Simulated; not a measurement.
**CaH4Cl2O2 — ¹⁷O NMR of the central transition**

Cell: a computed structure from the Materials Project (it need not be an observed phase), atoms as given.

Space group Pbcn (No. 60); a = 5.8986, b = 7.6007, c = 12.1259 Å.

```csv
site,Wyckoff,site symmetry,x,y,z
Ca,4c,.2.,0.0000,0.7824,0.7500
H5,8d,1,0.4013,0.7153,0.6033
H13,8d,1,0.2547,0.8510,0.5355
Cl,8d,1,0.7190,0.5511,0.6351
O,8d,1,0.2620,0.7865,0.6055
```

One atom of each set is listed.

All values are calculated (DFT, r2SCAN, plane waves and PAW, scalar-relativistic, 500 eV cutoff, Γ-centred 4×3×2 k-points, Fermi–Dirac smearing 0.02 eV), not measured.

¹⁷O has I = 5/2 and Q = -25.58 mb (Pyykkö 2018); at 9.4 T its Larmor frequency is ν₀ = 54.3 MHz. Only the quadrupole interaction is simulated: positions count from each site's isotropic chemical shift, and J coupling is left out, as are shift anisotropy and dipolar coupling, which fast spinning averages.

Simulated pattern of one O site (fast magic-angle spinning, Gaussian broadening 1 kHz):

(offset (kHz), height): (-27.67, 0), (-26.42, 4), (-25.16, 8), (-23.91, 11), (-22.65, 21), (-21.39, 23), (-20.14, 25), (-18.88, 27), (-17.63, 30), (-16.37, 34), (-15.12, 49), (-13.86, 100), (-12.60, 84), (-11.35, 85), (-10.09, 87), (-8.84, 64), (-7.58, 53), (-6.32, 46), (-5.07, 42), (-3.81, 38), (-2.56, 35), (-1.30, 32), (-0.05, 12), (1.21, 0)

Problem. Which |C_Q| and η does the pattern imply?

Solution. The pattern spans 26.2 kHz before broadening and its centre of gravity is at -11.4 kHz, which fixes P_Q; the places of the horns and steps fix η. That gives P_Q = 10.2 MHz, |C_Q| = 9.36 MHz and η = 0.74. The sign of C_Q can't be read from the pattern.

At O V_zz stands upright on the plane of its two bonds (within 1°).

The largest force is 0.5 eV/Å, so the atoms aren't at the calculated equilibrium and relaxing them would move these values.

Timing: the run behind this (36 atoms in its input) needed 5.1 min on one thread of Arm Neoverse N1. Launch command: `dft run input.yaml --threads 1 --pin off --max-ram 2560MiB --backend cpu --events-out ev --progress --plain --runs-dir out`. The host was shared, so the time is rough. The program was a development build.
